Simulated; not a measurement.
Ta2O5:

```
Ta O
1.0
     4.41862   -3.32676    0.00000
     4.41862    3.32676    0.00000
    -4.17589    0.00000    4.45973
Ta O
2 5
Direct
  0.79473 0.76807 0.88091
  0.23193 0.20527 0.11909
  0.01684 0.50278 0.03111
  0.10721 0.08208 0.27369
  0.91792 0.89279 0.72631
  0.49722 0.98316 0.96889
  0.54314 0.45686 0.50000
```

The cell comes from a database or a generator and needn't be the stable form of this composition.

```yaml
Program: an electronic-structure code
Task: relaxation of cell and atoms
Functional: PBEsol
Potentials_or_basis: built-in PAW
Cutoff: "420 eV (not typed: the program's choice for these potentials)"
k_mesh: 6 × 6 × 6
Occupations: fermi-dirac, width 0.05 eV
Spin: no spin polarisation
Hubbard_terms: Ta d U = 8 eV
```

At the start: volume 18.73 Å³/atom.

**Question.** Where does the relaxation end?

**Answer.** It ends after 6 steps and the volume is 18.80 Å³/atom (+0.4 %); space group C2/m (No. 12, to 0.05 Å).

Step by step:
| step | energy change (eV) | largest force (eV/Å) | volume (Å³) |
| --- | --- | --- | --- |
| 1 | 0.0000 | 0.4603 | 131.11 |
| 2 | -0.0198 | 0.1213 | 131.11 |
| 3 | -0.0344 | 0.1631 | 131.65 |
| 4 | -0.0379 | 0.0092 | 131.70 |
| 5 | -0.0384 | 0.0041 | 131.57 |
| 6 | -0.0398 | 0.0041 | 131.57 |

Final structure:
```xyz
7
Lattice="4.4129 -3.3434 0.0065 4.4129 3.3434 0.0065 -4.1639 0.0000 4.4529" Properties=species:S:1:pos:R:3 pbc="T T T"
Ta    3.2181   -0.1040    3.9400
Ta    1.4437   -0.1040    0.5258
O     2.2067    1.5678    0.0043
O    -0.3048   -0.1036    1.1977
O     4.9666   -0.1036    3.2681
O     2.4551    1.5678    4.4615
O     2.3309   -0.1058    2.2329
```

Caveat: the plane-wave basis is chosen anew once the cell has moved, so the energies of steps on either side of that aren't comparable; the pressure holds a Pulay correction of +0.5 GPa for the finite cutoff; the PAW data sets come from PBE, with cores solved anew for the run's functional, which leaves a small shift of forces and pressure.

Cost: the PBEsol+U cell relaxation behind this (7 atoms in its input) took 64 s of wall time on 4 threads of Arm Neoverse V1, with a peak memory of 0.69 GiB. Command: `dft run input.yaml --threads 4 --pin off --max-ram 11264MiB --backend cpu --events-out ev --progress --plain --runs-dir out`. The host was shared, and the program was a development build.
